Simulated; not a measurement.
The system is LuAs.

```
Lu As
1.0
     0.00000    2.83819    2.83819
     2.83819    0.00000    2.83819
     2.83819    2.83819    0.00000
Lu As
1 1
Direct
  0.50000 0.50000 0.50000
  0.00000 0.00000 0.00000
```

The cell is a database's computed one.

```yaml
Program: an electronic-structure code
Task: relaxation of cell and atoms
Functional: PBEsol
Dispersion: D4
Potentials_or_basis: built-in PAW
Cutoff: "420 eV (not typed: the program's choice for these potentials)"
k_mesh: 8 × 8 × 8
Occupations: fermi-dirac, width 0.05 eV
Spin: no spin polarisation
```

At the start: volume 22.86 Å³/atom.

Problem. How do energy, volume and symmetry change on relaxing?

Solution. It ends after 4 steps and the volume is 21.72 Å³/atom (-5.0 %); space group Fm-3m (No. 225, to 0.05 Å).

Step by step:
```tsv
step	energy change (eV)	largest force (eV/Å)	volume (Å³)
1	0.0000	0.0000	45.73
2	-0.0306	0.0000	43.64
3	-0.0308	0.0000	43.45
4	-0.0303	0.0000	43.45
```

Final structure:
```cif
data_structure
_symmetry_space_group_name_H-M 'P 1'
_symmetry_Int_Tables_number 1
_cell_length_a 3.9461
_cell_length_b 3.9461
_cell_length_c 3.9461
_cell_angle_alpha 60.000
_cell_angle_beta 60.000
_cell_angle_gamma 60.000
_cell_volume 43.45
loop_
_atom_site_label
_atom_site_type_symbol
_atom_site_fract_x
_atom_site_fract_y
_atom_site_fract_z
_atom_site_occupancy
Lu1 Lu 0.50000 0.50000 0.50000 1
As1 As 0.00000 0.00000 0.00000 1
```

Caveat: the plane-wave basis is chosen anew once the cell has moved, so the energies of steps on either side of that aren't comparable; the PAW data sets come from PBE, with cores solved anew for the run's functional, which leaves a small shift of forces and pressure.

Cost: the PBEsol+D4 cell relaxation behind this (2 atoms in its input) took 6 s of wall time on 2 threads of Arm Neoverse V1, with a peak memory of 0.35 GiB. Launch command: `dft run input.yaml --threads 2 --pin off --max-ram 5632MiB --backend cpu --events-out ev --progress --plain --runs-dir out`. The host was shared with other jobs. The program was a development build.
